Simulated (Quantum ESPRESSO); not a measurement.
# TiAu (P1) in Quantum ESPRESSO: convergence with wavefunction cutoff

Aim: find how far wavefunction cutoff must go before the results for TiAu settle, at PBEsol. This setting moves, with any that are tied to it; all else stays.

Program: Quantum ESPRESSO 7.5. These are calculated values, not measurements. Logs are shortened: lines on timing, memory, paths and dates and some standing lists are left out, and cuts for length are marked.

**1. The cell of the first run**

The typed cell holds 2 atoms: a = 2.986 Å, b = 2.986 Å, c = 4.554 Å, α = 90.00°, β = 90.00°, γ = 120.00°.

The cell comes from a database or a generator and needn't be the stable form of this composition.

The cell isn't the ideal one: atoms moved at random, drawn with an rms of 0.1 Å.

**2. With wavefunction cutoff 34 Ry**

Contents of pw.in:

```
&CONTROL
  calculation = 'scf'
  prefix = 'pwscf'
  outdir = './tmp'
  pseudo_dir = './pseudo'
  tprnfor = .true.
  tstress = .true.
  disk_io = 'nowf'
/
&SYSTEM
  ibrav = 0
  nat = 2
  ntyp = 2
  ecutwfc = 34
  nbnd = 23
  occupations = 'smearing'
  smearing = 'fd'
  degauss = 0.00367493
/
&ELECTRONS
  conv_thr = 4d-10
  electron_maxstep = 120
  mixing_beta = 0.5
/
ATOMIC_SPECIES
Au   196.9666 Au.upf
Ti    47.8670 Ti.upf
CELL_PARAMETERS angstrom
   2.9864759274    0.0000000000    0.0000000000
  -1.4932379637    2.5863640209    0.0000000000
   0.0000000000    0.0000000000    4.5540180000
ATOMIC_POSITIONS crystal
Au     0.3731490000    0.6556480000    0.5122130000
Ti    -0.0029760000    0.0057930000   -0.0091140000
K_POINTS automatic
7 7 4 0 0 0
```

Potentials or basis: PseudoDojo 0.4 SR PBEsol stringent.

Started as:

```sh
$ OMP_NUM_THREADS=1 pw.x -in pw.in > pw.out
```

pw.out:

```text
This program is part of the open-source Quantum ESPRESSO suite
     for quantum simulation of materials; please cite
         "P. Giannozzi et al., J. Phys.:Condens. Matter 21 395502 (2009);
         "P. Giannozzi et al., J. Phys.:Condens. Matter 29 465901 (2017);
         "P. Giannozzi et al., J. Chem. Phys. 152 154105 (2020);
     in publications or presentations arising from this work. More details at

     G-vector sticks info
     --------------------
     sticks:   dense  smooth     PW     G-vecs:    dense   smooth      PW
     Sum         301     301     91                 6379     6379    1129

     Using Slab Decomposition

     bravais-lattice index     =            0
     lattice parameter (alat)  =       5.6436  a.u.
     unit-cell volume          =     237.3778 (a.u.)^3
     number of atoms/cell      =            2
     number of atomic types    =            2
     number of electrons       =        31.00
     number of Kohn-Sham states=           23
     kinetic-energy cutoff     =      34.0000  Ry
     charge density cutoff     =     136.0000  Ry
     scf convergence threshold =      4.0E-10
     mixing beta               =       0.5000
     number of iterations used =            8  plain     mixing
     Exchange-correlation= PBESOL
                           (   1   4  10   8   0   0   0)

     celldm(1)=   5.643622  celldm(2)=   0.000000  celldm(3)=   0.000000
     celldm(4)=   0.000000  celldm(5)=   0.000000  celldm(6)=   0.000000

     crystal axes: (cart. coord. in units of alat)
               a(1) = (   1.000000   0.000000   0.000000 )
               a(2) = (  -0.500000   0.866025   0.000000 )
               a(3) = (   0.000000   0.000000   1.524880 )

     reciprocal axes: (cart. coord. in units 2 pi/alat)
               b(1) = (  1.000000  0.577350 -0.000000 )
               b(2) = (  0.000000  1.154701  0.000000 )
               b(3) = (  0.000000 -0.000000  0.655789 )

     PseudoPot. # 1 for Au read from file:
     Au.upf
     Pseudo is Norm-conserving + core correction, Zval = 19.0
     Generated using ONCVPSP code by D. R. Hamann
     Using radial grid of 1340 points,  7 beta functions with:
                l(1) =   0
                l(2) =   0
                l(3) =   1
                l(4) =   1
                l(5) =   2
                l(6) =   2
                l(7) =   3

     PseudoPot. # 2 for Ti read from file:
     Ti.upf
     Pseudo is Norm-conserving + core correction, Zval = 12.0
     Generated using ONCVPSP code by D. R. Hamann
     Using radial grid of 1586 points,  6 beta functions with:
                l(1) =   0
                l(2) =   0
                l(3) =   1
                l(4) =   1
                l(5) =   2
                l(6) =   2

     atomic species   valence    mass     pseudopotential
     Au               19.00   196.96660     Au( 1.00)
     Ti               12.00    47.86700     Ti( 1.00)

     No symmetry found

   Cartesian axes

     site n.     atom                  positions (alat units)
         1        Au     tau(   1) = (   0.0453250   0.5678078   0.7810635  )
         2        Ti     tau(   2) = (  -0.0058725   0.0050169  -0.0138978  )

     number of k points=    99  Fermi-Dirac smearing, width (Ry)=  0.0037
                       cart. coord. in units 2pi/alat
        k(    1) = (   0.0000000   0.0000000   0.0000000), wk =   0.0102041
        k(    2) = (   0.0000000   0.0000000   0.1639473), wk =   0.0204082
        k(    3) = (   0.0000000   0.0000000  -0.3278946), wk =   0.0102041
        k(    4) = (   0.0000000   0.1649572   0.0000000), wk =   0.0204082
        k(    5) = (   0.0000000   0.1649572   0.1639473), wk =   0.0204082
        k(    6) = (   0.0000000   0.1649572  -0.3278946), wk =   0.0204082
[... 91 lines left out ...]
        k(   98) = (  -0.2857143   0.4948717   0.3278946), wk =   0.0204082
        k(   99) = (   0.5714286   0.0000000  -0.3278946), wk =   0.0204082

     Dense  grid:     6379 G-vectors     FFT dimensions: (  24,  24,  32)

     Check: negative core charge=   -0.000049

     Initial potential from superposition of free atoms

     starting charge      30.9984, renormalised to      31.0000
     Starting wfcs are   20 randomized atomic wfcs +    3 random wfcs

     Self-consistent Calculation

     iteration #  1     ecut=    34.00 Ry     beta= 0.50
     Davidson diagonalization with overlap
     ethr =  1.00E-02,  avg # of iterations =  4.3

     total energy              =    -412.30410307 Ry
     estimated scf accuracy    <       0.81346358 Ry
[... 71 lines left out ...]
     iteration # 12     ecut=    34.00 Ry     beta= 0.50
     Davidson diagonalization with overlap
     ethr =  1.34E-12,  avg # of iterations =  2.0

     End of self-consistent calculation

          k = 0.0000 0.0000 0.0000 (   783 PWs)   bands (ev):

   -88.3250 -41.6825 -41.0857 -40.9597 -40.9230 -18.6776 -18.3409 -18.3373
     8.3629  10.6990  12.1249  12.1493  12.9933  13.2141  16.0070  16.7258
    18.1932  18.2309  19.7393  19.9828  23.9097  30.5908  33.2215
[... 321 lines left out ...]
   -88.4152 -41.7079 -41.0758 -40.9875 -40.9596 -18.6705 -18.5209 -18.3939
    10.2175  11.3960  11.5841  11.9343  12.7244  13.2502  15.3275  17.1137
    17.8961  19.2791  19.6207  20.3772  26.3368  27.8186  28.5040

          k = 0.1429-0.2474-0.1639 (   797 PWs)   bands (ev):

   -88.4152 -41.7074 -41.0764 -40.9875 -40.9595 -18.6705 -18.5208 -18.3939
    10.2132  11.3925  11.5847  11.9469  12.7179  13.2532  15.3162  17.1120
    17.8928  19.2764  19.6138  20.3926  26.3376  27.8125  28.5372

          k = 0.2857 0.0000 0.1639 (   797 PWs)   bands (ev):
[... 61 lines left out ...]
   -88.4208 -41.6878 -41.0744 -41.0266 -40.9694 -18.6509 -18.6332 -18.4504
    10.8421  11.1806  11.8210  12.2948  12.4736  14.6448  16.0238  16.8232
    18.1516  18.9710  20.4990  21.1927  23.8231  26.3834  27.3937

          k = 0.1429-0.4124-0.1639 (   796 PWs)   bands (ev):

   -88.4208 -41.6877 -41.0746 -41.0264 -40.9694 -18.6515 -18.6328 -18.4501
    10.8382  11.2051  11.8458  12.2523  12.4858  14.6314  15.9060  16.9020
    18.1275  18.9730  20.5339  21.2511  23.9347  26.3281  26.9535

          k =-0.2857 0.3299 0.1639 (   796 PWs)   bands (ev):
[... 19 lines left out ...]
   -88.4203 -41.6886 -41.0732 -41.0069 -40.9892 -18.6508 -18.6347 -18.4486
    10.7850  11.2382  11.8269  12.2722  12.4865  14.6309  15.9340  17.0666
    18.0694  18.9428  20.5203  21.1735  23.8854  26.3107  26.5887

          k =-0.2857-0.3299-0.1639 (   796 PWs)   bands (ev):

   -88.4203 -41.6868 -41.0759 -41.0402 -40.9555 -18.6506 -18.6334 -18.4506
    10.8459  11.1813  11.7749  12.3862  12.5440  14.5939  15.8592  16.8571
    18.0576  19.0487  20.4810  21.3693  23.7965  26.3239  27.6047

          k = 0.4286-0.0825-0.1639 (   796 PWs)   bands (ev):

   -88.4206 -41.6880 -41.0744 -41.0133 -40.9824 -18.6528 -18.6329 -18.4482
    10.7861  11.2098  11.8051  12.3501  12.4542  14.6304  16.0140  16.9954
    18.0930  18.9551  20.4655  21.1448  23.7742  26.3490  26.9485

          k =-0.4286 0.0825-0.1639 (   796 PWs)   bands (ev):
[... 115 lines left out ...]
   -88.3840 -41.6560 -41.0731 -41.0250 -40.9981 -18.6346 -18.6305 -18.5372
    11.2708  11.5537  11.8090  12.0220  12.2313  16.3049  16.4521  16.8119
    18.1291  18.5910  21.0887  21.9509  23.1436  24.2728  26.6894

          k = 0.2857-0.4949-0.1639 (   789 PWs)   bands (ev):

   -88.3840 -41.6560 -41.0732 -41.0249 -40.9981 -18.6342 -18.6310 -18.5371
    11.2825  11.5422  11.8302  12.0067  12.2265  16.2793  16.4407  16.8288
    18.1669  18.5767  21.0953  21.9552  23.0815  24.3069  26.7374

          k = 0.5714 0.0000 0.1639 (   789 PWs)   bands (ev):
[... 19 lines left out ...]
   -88.4565 -41.6934 -41.0734 -41.0313 -40.9936 -18.6524 -18.6330 -18.5407
    11.2007  11.6084  11.8898  12.1046  12.2834  16.1009  16.1757  17.0748
    17.2734  19.4158  20.0712  22.4628  23.4245  24.4939  25.6774

     the Fermi energy is    16.9847 ev

!    total energy              =    -412.64752522 Ry
     estimated scf accuracy    <          9.7E-13 Ry
     smearing contrib. (-TS)   =      -0.00191369 Ry
     internal energy E=F+TS    =    -412.64561153 Ry

     The total energy is F=E-TS. E is the sum of the following terms:
     one-electron contribution =    -140.11034710 Ry
     hartree contribution      =      82.57187491 Ry
     xc contribution           =     -67.13579073 Ry
     ewald contribution        =    -287.97134861 Ry

     convergence has been achieved in  12 iterations

     Forces acting on atoms (cartesian axes, Ry/au):

     atom    1 type  1   force =    -0.00894254    0.00147776   -0.01863325
     atom    2 type  2   force =     0.00894254   -0.00147776    0.01863325

     Total force =     0.029304     Total SCF correction =     0.000005

     Computing stress (Cartesian axis) and pressure

          total   stress  (Ry/bohr**3)                   (kbar)     P=    -1618.34
  -0.01110235   0.00019838   0.00005997        -1633.21       29.18        8.82
   0.00019838  -0.01096468  -0.00000813           29.18    -1612.96       -1.20
   0.00005997  -0.00000813  -0.01093675            8.82       -1.20    -1608.85

=------------------------------------------------------------------------------=
   JOB DONE.
=------------------------------------------------------------------------------=
```

Run time: 28 s. Hardware: 1 thread of Arm Neoverse V2, shared host; peak memory 0.06 GiB.

What came out:

```yaml
Free_energy: -5614.3556 eV
Pressure: -161.8 GPa
Largest_force: 0.533 eV/Å
Band_gap_on_the_k_mesh: none (metal or under the smearing width)
```

**3. With wavefunction cutoff 42 Ry**

pw.in: that of step 2 with these lines changed.

```diff
@@ -13,3 +13,3 @@
   ntyp = 2
-  ecutwfc = 34
+  ecutwfc = 42
   nbnd = 23
```

Potentials or basis: PseudoDojo 0.4 SR PBEsol stringent.

Started as:

```sh
$ OMP_NUM_THREADS=1 pw.x -in pw.in > pw.out
```

It took 38 s on 1 thread of Arm Neoverse V2, shared host; peak memory 0.07 GiB.

Results:

```yaml
Free_energy: -5621.8548 eV
Pressure: -74.6 GPa
Largest_force: 0.608 eV/Å
Band_gap_on_the_k_mesh: none (metal or under the smearing width)
```

**4. With wavefunction cutoff 50 Ry**

pw.in: that of step 3 with these lines changed.

```diff
@@ -13,3 +13,3 @@
   ntyp = 2
-  ecutwfc = 42
+  ecutwfc = 50
   nbnd = 23
```

Started as:

```sh
$ OMP_NUM_THREADS=1 pw.x -in pw.in > pw.out
```

Run time: 44 s. Hardware: 1 thread of Arm Neoverse V2, shared host; peak memory 0.08 GiB.

What came out:

```yaml
Free_energy: -5624.4780 eV
Pressure: -32.7 GPa
Largest_force: 0.591 eV/Å
Band_gap_on_the_k_mesh: none (metal or under the smearing width)
```

**5. With wavefunction cutoff 59 Ry**

pw.in: that of step 4 with these lines changed.

```diff
@@ -13,3 +13,3 @@
   ntyp = 2
-  ecutwfc = 50
+  ecutwfc = 59
   nbnd = 23
```

Started as:

```sh
$ OMP_NUM_THREADS=1 pw.x -in pw.in > pw.out
```

Run time: 70 s. Hardware: 1 thread of Arm Neoverse V2, shared host; peak memory 0.1 GiB.

Results:

```
Free energy            : -5625.3028 eV
Pressure               : -13.1 GPa
Largest force          : 0.570 eV/Å
Band gap on the k mesh : none (metal or under the smearing width)
```

**6. With wavefunction cutoff 67 Ry**

pw.in: that of step 5 with these lines changed.

```diff
@@ -13,3 +13,3 @@
   ntyp = 2
-  ecutwfc = 59
+  ecutwfc = 67
   nbnd = 23
```

Potentials or basis: PseudoDojo 0.4 SR PBEsol stringent.

Started as:

```sh
$ OMP_NUM_THREADS=1 pw.x -in pw.in > pw.out
```

Wall time 76 s (1 thread of Arm Neoverse V2, shared host); peak memory 0.12 GiB.

Results (log left out):

```
Free energy            : -5625.4543 eV
Pressure               : -7.5 GPa
Largest force          : 0.576 eV/Å
Band gap on the k mesh : none (metal or under the smearing width)
```

**7. With wavefunction cutoff 76 Ry**

pw.in: that of step 6 with these lines changed.

```diff
@@ -13,3 +13,3 @@
   ntyp = 2
-  ecutwfc = 67
+  ecutwfc = 76
   nbnd = 23
```

Started as:

```sh
$ OMP_NUM_THREADS=1 pw.x -in pw.in > pw.out
```

It took 75 s on 1 thread of Arm Neoverse V2, shared host; peak memory 0.15 GiB.

Results (log left out):

| Quantity | Value |
| --- | --- |
| Free energy | -5625.4766 eV |
| Pressure | -6.3 GPa |
| Largest force | 0.575 eV/Å |
| Band gap on the k mesh | none (metal or under the smearing width) |

**8. With wavefunction cutoff 84 Ry**

pw.in: that of step 7 with these lines changed.

```diff
@@ -13,3 +13,3 @@
   ntyp = 2
-  ecutwfc = 76
+  ecutwfc = 84
   nbnd = 23
```

Started as:

```sh
$ OMP_NUM_THREADS=1 pw.x -in pw.in > pw.out
```

Run time: 2 min. Hardware: 1 thread of Arm Neoverse V2, shared host; peak memory 0.16 GiB.

It converged, with:

```yaml
Free_energy: -5625.4779 eV
Pressure: -6.2 GPa
Largest_force: 0.575 eV/Å
Band_gap_on_the_k_mesh: none (metal or under the smearing width)
```

**9. With wavefunction cutoff 101 Ry**

pw.in: that of step 8 with these lines changed.

```diff
@@ -13,3 +13,3 @@
   ntyp = 2
-  ecutwfc = 84
+  ecutwfc = 101
   nbnd = 23
```

Potentials or basis: PseudoDojo 0.4 SR PBEsol stringent.

Started as:

```sh
$ OMP_NUM_THREADS=1 pw.x -in pw.in > pw.out
```

Run time: 2.6 min. Hardware: 1 thread of Arm Neoverse V2, shared host; peak memory 0.21 GiB.

The run converged. Its results:

```
Free energy            : -5625.4785 eV
Pressure               : -6.2 GPa
Largest force          : 0.575 eV/Å
Band gap on the k mesh : none (metal or under the smearing width)
```

**10. With wavefunction cutoff 126 Ry**

pw.in: that of step 9 with these lines changed.

```diff
@@ -13,3 +13,3 @@
   ntyp = 2
-  ecutwfc = 101
+  ecutwfc = 126
   nbnd = 23
```

Started as:

```sh
$ OMP_NUM_THREADS=1 pw.x -in pw.in > pw.out
```

It took 3.8 min on 1 thread of Arm Neoverse V2, shared host; peak memory 0.29 GiB.

Results (log left out):

| Item | Value |
| --- | --- |
| Free energy | -5625.4790 eV |
| Pressure | -6.2 GPa |
| Largest force | 0.575 eV/Å |
| Band gap on the k mesh | none (metal or under the smearing width) |

**11. Result**

| wavefunction cutoff | energy less the tightest run, at zero smearing (meV/atom) | pressure (GPa) | largest force (eV/Å) | SCF cycles | CPU time (s) | peak memory (GiB) |
| --- | --- | --- | --- | --- | --- | --- |
| 34 Ry | 5561.08 | -161.83 | 0.533 | 12 | 28 | 0.06 |
| 42 Ry | 1811.56 | -74.58 | 0.608 | 12 | 38 | 0.07 |
| 50 Ry | 500.30 | -32.73 | 0.591 | 12 | 44 | 0.08 |
| 59 Ry | 88.04 | -13.07 | 0.570 | 12 | 69 | 0.1 |
| 67 Ry | 12.31 | -7.52 | 0.576 | 12 | 76 | 0.12 |
| 76 Ry | 1.21 | -6.28 | 0.575 | 12 | 75 | 0.15 |
| 84 Ry | 0.54 | -6.18 | 0.575 | 12 | 120 | 0.16 |
| 101 Ry | 0.23 | -6.17 | 0.575 | 12 | 150 | 0.21 |
| 126 Ry | 0.00 | -6.17 | 0.575 | 12 | 230 | 0.29 |

Against the tightest run, the energy stays within 1 meV/atom from 84 Ry on; the pressure stays within 0.1 GPa from 84 Ry on; the largest force stays within 0.005 eV/Å from 67 Ry on. The tightest run that finished is the yardstick and may itself not be fully converged.
